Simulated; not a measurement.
# KMnF3: the effect of fixed moment

Crystal: KMnF3.

```
Mn K F
1.0
     4.18930    0.00000    0.00000
     0.00000    4.18930    0.00000
     0.00000    0.00000    4.18930
Mn K F
1 1 3
Direct
  0.00000 0.00000 0.00000
  0.50000 0.50000 0.50000
  0.00000 0.00000 0.50000
  0.00000 0.50000 0.00000
  0.50000 0.00000 0.00000
```

Alike in all runs:

```yaml
Program: an electronic-structure code
Task: single point
Functional: PBEsol
Potentials_or_basis: built-in PAW
Cutoff: "420 eV (not typed: the program's choice for these potentials)"
k_mesh: 5 × 5 × 5
Occupations: fermi-dirac, width 0.05 eV
```

```tsv
fixed moment	spin	starting moments	energy over the lowest run (meV/atom)	pressure (GPa)
0	collinear spin, program default start	-	?	?
1	collinear spin, ferromagnetic start	[1.0, 0.0, 0.0, 0.0, 0.0] μB	527.0	-8.5
2	collinear spin, ferromagnetic start	[2.0, 0.0, 0.0, 0.0, 0.0] μB	447.4	-10.0
3	collinear spin, ferromagnetic start	[3.0, 0.0, 0.0, 0.0, 0.0] μB	312.0	-7.9
4	collinear spin, ferromagnetic start	[4.0, 0.0, 0.0, 0.0, 0.0] μB	153.5	-4.8
5	collinear spin, ferromagnetic start	[5.0, 0.0, 0.0, 0.0, 0.0] μB	0.0	-0.4
6	collinear spin, ferromagnetic start	[6.0, 0.0, 0.0, 0.0, 0.0] μB	791.2	7.9
8	collinear spin, ferromagnetic start	[8.0, 0.0, 0.0, 0.0, 0.0] μB	2799.3	24.1
```

**Question.** What does the run with fixed moment 0 give?

**Answer.** Energy over the lowest run 582.3 meV/atom; pressure -11.2 GPa.

Worked out: A parabola through the other rows of the energy over the lowest run, of slope -865 meV/atom per unit of fixed moment there, extrapolates to 1494.0 meV/atom, against the run's 582.3. A parabola through the other rows of the pressure, of slope -2.69 GPa per unit of fixed moment there, extrapolates to -7.2 GPa, against the run's -11.2.

Caveats: the total moment is fixed, so each spin has its own Fermi level; the PAW data sets come from PBE, with cores solved anew for the run's functional, which leaves a small shift of forces and pressure; the thresholds are loose for stress; a cell with one magnetic atom can't hold antiferromagnetic order, which such compounds often take (some runs).

Cost: 8 timed runs behind this (PBEsol single point; inputs of 5 atoms) took 2.9 to 7.9 s of wall time each (median 6.1 s), on one thread of Intel Xeon at 2.3 GHz. Launch command: `dft run input.yaml --threads 1 --pin off --max-ram 3584MiB --backend cpu --events-out ev --progress --plain --runs-dir out`. The hosts were shared, so the times are rough. The program was a development build.
